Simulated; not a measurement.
# GeSe under changes of volume

One of the cells (22.151 Å³/atom); the others are scaled copies at fixed shape and fractional positions:

```xyz
2
Lattice="0.0000 2.8085 2.8085 2.8085 0.0000 2.8085 2.8085 2.8085 0.0000" Properties=species:S:1:pos:R:3 pbc="T T T"
Se    2.8085    2.8085    2.8085
Ge    0.0000    0.0000    0.0000
```

Measurements of this composition are mostly on another form, of space group No. 62.

| Quantity | Value |
| --- | --- |
| Program | unnamed code |
| Functional | PBEsol |
| Potentials or basis | built-in PAW |
| Cutoff | 420 eV (not typed: the program's choice for these potentials) |
| k mesh | 8 × 8 × 8 |
| Occupations | fermi-dirac, width 0.05 eV |
| Spin | no spin polarisation |

| volume (Å³/atom) | energy over the lowest point (meV/atom) | pressure (GPa) | gap on the mesh (eV) |
| --- | --- | --- | --- |
| 20.822 | 4.20 | 2.3 | 0.42 |
| 21.265 | 0.06 | 0.7 | 0.34 |
| 21.708 | 0.00 | -0.6 | 0.27 |
| 22.151 | 3.58 | -1.9 | 0.20 |
| 22.594 | 10.40 | -3.0 | 0.13 |
| 23.037 | ? | ? | ? |
| 23.481 | 32.40 | -4.9 | 0.01 |

What does the run at 23.037 Å³/atom give?

Energy over the lowest point 20.12 meV/atom; pressure -4.0 GPa; gap on the mesh 0.07 eV.

Worked out: A Birch-Murnaghan fit of order 3 (a polynomial in V^(-2/3)) to the other rows has its minimum at 21.49 Å³/atom with B0 = V·E''(V) = 67 GPa and B' = 4.6. It gives 20.10 meV/atom at 23.037 Å³/atom, against the run's 20.12, and -dE/dV = -4.0 GPa, against -4.0.

Energies are extrapolated to zero smearing.

Caveats: the PAW data sets come from PBE, with cores solved anew for the run's functional, which leaves a small shift of forces and pressure.

A mesh can miss the band edges. Spin-orbit coupling on Ge, Se is left out.

Cost: 7 timed runs behind this (PBEsol single point; inputs of 2 atoms) took 1 to 1.1 s of wall time each (median 1 s), on 2 threads of Arm Neoverse V1. Launch command: `dft run input.yaml --threads 2 --pin off --max-ram 5632MiB --backend cpu --events-out ev --progress --plain --runs-dir out`. The hosts were shared, and the program was a development build.
